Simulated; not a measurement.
A 20-atom cell of SrHfO3 (Pnma) from a materials database at its r2SCAN geometry, run in a plane-wave code at 3 levels of theory. Spin-unpolarised throughout; all numbers are computed.

The r2SCAN input:
```yaml
crystal:
  lattice:
    - [5.7977437837, 0.0, 0.0]
    - [0.0, 8.1644986601, 0.0]
    - [0.0, 0.0, 5.7681073932]
  atoms:
    - { symbol: Sr, position: [0.5264252351, 0.25, 0.5056843665] }
    - { symbol: Sr, position: [0.9735747649, 0.75, 0.0056843665] }
    - { symbol: Sr, position: [0.0264252351, 0.25, 0.9943156335] }
    - { symbol: Sr, position: [0.4735747649, 0.75, 0.4943156335] }
    - { symbol: Hf, position: [0.0, 0.0, 0.5] }
    - { symbol: Hf, position: [0.5, 0.0, 0.0] }
    - { symbol: Hf, position: [0.5, 0.5, 0.0] }
    - { symbol: Hf, position: [0.0, 0.5, 0.5] }
    - { symbol: O, position: [0.2824264688, 0.4635629258, 0.7174670691] }
    - { symbol: O, position: [0.2175735312, 0.5364370742, 0.2174670691] }
    - { symbol: O, position: [0.7824264688, 0.0364370742, 0.7825329309] }
    - { symbol: O, position: [0.7175735312, 0.9635629258, 0.2825329309] }
    - { symbol: O, position: [0.7175735312, 0.5364370742, 0.2825329309] }
    - { symbol: O, position: [0.7824264688, 0.4635629258, 0.7825329309] }
    - { symbol: O, position: [0.2175735312, 0.9635629258, 0.2174670691] }
    - { symbol: O, position: [0.2824264688, 0.0364370742, 0.7174670691] }
    - { symbol: O, position: [0.9848077657, 0.25, 0.4306277619] }
    - { symbol: O, position: [0.5151922343, 0.75, 0.9306277619] }
    - { symbol: O, position: [0.4848077657, 0.25, 0.0693722381] }
    - { symbol: O, position: [0.0151922343, 0.75, 0.5693722381] }
kpoints:
  mp_grid: { grid: [4, 4, 4] }
  band_path:
    path:
      - [0.0, 0.0, 0.0]
      - [0.5, 0.0, 0.0]
      - [0.5, 0.5, 0.0]
      - [0.0, 0.5, 0.0]
      - [0.0, 0.0, 0.5]
      - [0.5, 0.0, 0.5]
      - [0.5, 0.5, 0.5]
      - [0.0, 0.5, 0.5]
    npoints: 1
hamiltonian:
  xc: r2scan
scf:
  occupations: { method: fixed }
  n_extra_bands: 9
output:
  forces: true
  stress: true
  eigenvalues: true
```

Main results, then, where recorded, the levels near the gap in eV from the Fermi energy (columns number the bands from 0), one row a point of the path (Γ, X, S, Y, Z, U, R, T):
```
Crystal: 20 atoms, lattice volume = 273.037 Å³
Symmetry: 8 space group operations
Space group: Pnma (ITA 62)
```
```
Basis set: ecut = 500 eV, 6937 PW (Γ)
Bands: 117, of which v1, the nominal top of the filled ones, is band 108 counted from 1 (107 counted from 0)
k-points: 27 of 64
Free energy (F): -84017.565467 eV
Fermi energy:    10.491779 eV
--- Forces (eV/Å), atoms counted from 1 ---
  atom   1  Sr    -0.00019      0.00000      0.00005
  atom   2  Sr      0.00019      0.00000      0.00005
  atom   3  Sr    -0.00019      0.00000    -0.00005
  atom   4  Sr      0.00019      0.00000    -0.00005
  atom   5  Hf      0.00000      0.00000      0.00000
  atom   6  Hf      0.00000      0.00000      0.00000
  atom   7  Hf      0.00000      0.00000      0.00000
  atom   8  Hf      0.00000      0.00000      0.00000
  atom   9  O       0.00016    -0.00029      0.00067
  atom  10  O     -0.00016      0.00029      0.00067
  atom  11  O       0.00016      0.00029    -0.00067
  atom  12  O     -0.00016    -0.00029    -0.00067
  atom  13  O     -0.00016      0.00029    -0.00067
  atom  14  O       0.00016    -0.00029    -0.00067
  atom  15  O     -0.00016    -0.00029      0.00067
  atom  16  O       0.00016      0.00029      0.00067
  atom  17  O       0.00022      0.00000      0.00170
  atom  18  O     -0.00022      0.00000      0.00170
  atom  19  O       0.00022      0.00000    -0.00170
  atom  20  O     -0.00022      0.00000    -0.00170
--- Stress (GPa, compression-positive) ---
        0.008948       0.000000       0.000000
        0.000000       0.000969       0.000000
        0.000000       0.000000       0.015411
  P = ⅓ Tr σ = 0.0084 GPa (0.084 kbar)
```
```tsv
band_103	band_104	band_105	band_106	band_107	band_108	band_109	band_110
-0.116	-0.086	-0.061	-0.036	0.000	4.783	4.828	4.863
-0.435	-0.329	-0.329	-0.209	-0.209	5.897	5.897	6.074
-0.494	-0.294	-0.294	-0.294	-0.294	6.347	6.347	6.347
-0.220	-0.141	-0.141	-0.067	-0.067	5.043	5.043	5.754
-0.418	-0.353	-0.353	-0.220	-0.220	5.869	5.869	6.043
-0.229	-0.208	-0.208	-0.023	-0.023	5.206	5.206	6.518
-0.540	-0.264	-0.264	-0.264	-0.264	6.062	6.062	6.062
-0.328	-0.294	-0.294	-0.247	-0.247	6.223	6.223	6.401
```

The r2SCAN gap is direct at Γ: 4.78 eV.

Q: In the first input these blocks are replaced (the band path and keys that only write files left aside):
```yaml
kpoints:
  mp_grid: { grid: [4, 2, 4] }
hamiltonian:
  xc: hse06
```
What comes out?

A:
```
Basis set: ecut = 420 eV, 5387 PW (Γ)
Bands: 117, of which v1, the nominal top of the filled ones, is band 108 counted from 1 (107 counted from 0)
k-points: 18 of 32
Exchange kernel: α = 0.2500, screened, ω = 0.2079 Å⁻¹, Wigner–Seitz truncation, v(0) = 1043.2652 eV·Å³, q-mesh 4×2×4
hybrid outer 1: dexx = +1.141e-1 eV, tail = 4.25e-3 eV
hybrid outer 2: dexx = +9.677e-6 eV, tail = 6.76e-7 eV, Δε = 1.02e-2 eV, ΔF = 2.41e-3 eV/Å
hybrid outer 3: dexx = +1.182e-8 eV, tail = 7.94e-9 eV, Δε = 1.41e-4 eV, ΔF = 8.87e-5 eV/Å
Free energy (F): -83918.757731 eV
Fermi energy:    9.747957 eV
--- Forces (eV/Å), atoms counted from 1 ---
  atom   1  Sr    -0.00351      0.00000      0.00197
  atom   2  Sr      0.00351      0.00000      0.00197
  atom   3  Sr    -0.00351      0.00000    -0.00197
  atom   4  Sr      0.00351      0.00000    -0.00197
  atom   5  Hf      0.00000      0.00000      0.00000
  atom   6  Hf      0.00000      0.00000      0.00000
  atom   7  Hf      0.00000      0.00000      0.00000
  atom   8  Hf      0.00000      0.00000      0.00000
  atom   9  O       0.00778    -0.00961    -0.00465
  atom  10  O     -0.00778      0.00961    -0.00465
  atom  11  O       0.00778      0.00961      0.00465
  atom  12  O     -0.00778    -0.00961      0.00465
  atom  13  O     -0.00778      0.00961      0.00465
  atom  14  O       0.00778    -0.00961      0.00465
  atom  15  O     -0.00778    -0.00961    -0.00465
  atom  16  O       0.00778      0.00961    -0.00465
  atom  17  O     -0.01996      0.00000    -0.01877
  atom  18  O       0.01996      0.00000    -0.01877
  atom  19  O     -0.01996      0.00000      0.01877
  atom  20  O       0.01996      0.00000      0.01877
--- Stress (GPa, compression-positive) ---
        0.113362       0.000000       0.000000
        0.000000       0.097485       0.000000
        0.000000       0.000000      -0.064304
  P = ⅓ Tr σ = 0.0488 GPa (0.488 kbar)
```
```tsv
band_103	band_104	band_105	band_106	band_107	band_108	band_109	band_110
-0.095	-0.095	-0.056	-0.042	-0.007	5.854	5.905	5.938
-0.441	-0.349	-0.349	-0.208	-0.208	7.037	7.037	7.226
-0.499	-0.299	-0.299	-0.299	-0.299	7.483	7.483	7.483
-0.235	-0.156	-0.156	-0.049	-0.049	6.138	6.138	6.872
-0.413	-0.366	-0.366	-0.209	-0.209	7.000	7.000	7.191
-0.250	-0.228	-0.228	0.000	0.000	6.321	6.321	7.693
-0.584	-0.259	-0.259	-0.259	-0.259	7.216	7.216	7.216
-0.329	-0.288	-0.288	-0.238	-0.238	7.347	7.347	7.546
```
With HSE06 the valence top lies at U and the conduction bottom at Γ, 5.85 eV higher; the smallest vertical gap, at Γ, is 5.86 eV. Least and direct gap differ so little that the kind isn't settled. The mean stress, 0.0 GPa, is small, and the program warns that its thresholds are loose for a hybrid's stress.

Q: In the first input these blocks are replaced (the band path and keys that only write files left aside):
```yaml
kpoints:
  mp_grid: { grid: [4, 2, 4] }
hamiltonian:
  xc: pbe0
```
What comes out?

A:
```
Basis set: ecut = 420 eV, 5387 PW (Γ)
Bands: 117, of which v1, the nominal top of the filled ones, is band 108 counted from 1 (107 counted from 0)
k-points: 18 of 32
Exchange kernel: α = 0.2500, full range, Wigner–Seitz truncation, v(0) = 14352.2247 eV·Å³, q-mesh 4×2×4
hybrid outer 1: dexx = +1.452e-1 eV, tail = 4.60e-3 eV
hybrid outer 2: dexx = +1.193e-5 eV, tail = 1.16e-6 eV, Δε = 1.12e-2 eV, ΔF = 2.36e-3 eV/Å
hybrid outer 3: dexx = +1.347e-8 eV, tail = 9.30e-9 eV, Δε = 1.43e-4 eV, ΔF = 6.71e-5 eV/Å
Free energy (F): -83909.899092 eV
Fermi energy:    9.356671 eV
--- Forces (eV/Å), atoms counted from 1 ---
  atom   1  Sr    -0.00368      0.00000      0.00211
  atom   2  Sr      0.00368      0.00000      0.00211
  atom   3  Sr    -0.00368      0.00000    -0.00211
  atom   4  Sr      0.00368      0.00000    -0.00211
  atom   5  Hf      0.00000      0.00000      0.00000
  atom   6  Hf      0.00000      0.00000      0.00000
  atom   7  Hf      0.00000      0.00000      0.00000
  atom   8  Hf      0.00000      0.00000      0.00000
  atom   9  O       0.00866    -0.01113    -0.00586
  atom  10  O     -0.00866      0.01113    -0.00586
  atom  11  O       0.00866      0.01113      0.00586
  atom  12  O     -0.00866    -0.01113      0.00586
  atom  13  O     -0.00866      0.01113      0.00586
  atom  14  O       0.00866    -0.01113      0.00586
  atom  15  O     -0.00866    -0.01113    -0.00586
  atom  16  O       0.00866      0.01113    -0.00586
  atom  17  O     -0.02014      0.00000    -0.02017
  atom  18  O       0.02014      0.00000    -0.02017
  atom  19  O     -0.02014      0.00000      0.02017
  atom  20  O       0.02014      0.00000      0.02017
--- Stress (GPa, compression-positive) ---
        0.101299       0.000000       0.000000
        0.000000       0.084448       0.000000
        0.000000       0.000000      -0.062185
  P = ⅓ Tr σ = 0.0412 GPa (0.412 kbar)
```
```tsv
band_103	band_104	band_105	band_106	band_107	band_108	band_109	band_110
-0.101	-0.089	-0.064	-0.036	0.000	6.610	6.661	6.694
-0.448	-0.349	-0.349	-0.213	-0.213	7.806	7.806	7.997
-0.504	-0.303	-0.303	-0.303	-0.303	8.250	8.250	8.250
-0.231	-0.152	-0.152	-0.055	-0.055	6.896	6.896	7.638
-0.419	-0.374	-0.374	-0.214	-0.214	7.769	7.769	7.960
-0.247	-0.224	-0.224	-0.008	-0.008	7.081	7.081	8.468
-0.584	-0.266	-0.266	-0.266	-0.266	7.986	7.986	7.986
-0.332	-0.291	-0.291	-0.242	-0.242	8.112	8.112	8.314
```
PBE0 gives a direct gap of 6.61 eV at Γ. The mean stress, 0.0 GPa, is small, and the program warns that its thresholds are loose for a hybrid's stress.

Small level splittings and stresses of the hybrids carry the error of their coarser meshes.

Totals of different functionals can't be compared.

Spin-orbit coupling is left out, which matters wherever the heavy atoms make up the band edges.

The meshes of the hybrids are coarse, so their gaps aren't converged to the digits shown.

Wall-clock times with 20 atoms in the input: r2SCAN single point, 6.9 s; PBE band structure, 15 s; r2SCAN relaxation, 25 s; PBE relaxation, 32 s; HSE06 single point, 2.5 min; PBE0 single point, 2.9 min. They ran on one NVIDIA H100 GPU, with 2 threads of AMD EPYC 7R13 (Zen 3). Each time covers all that its run computed. The hosts were shared, and the program was a development build.
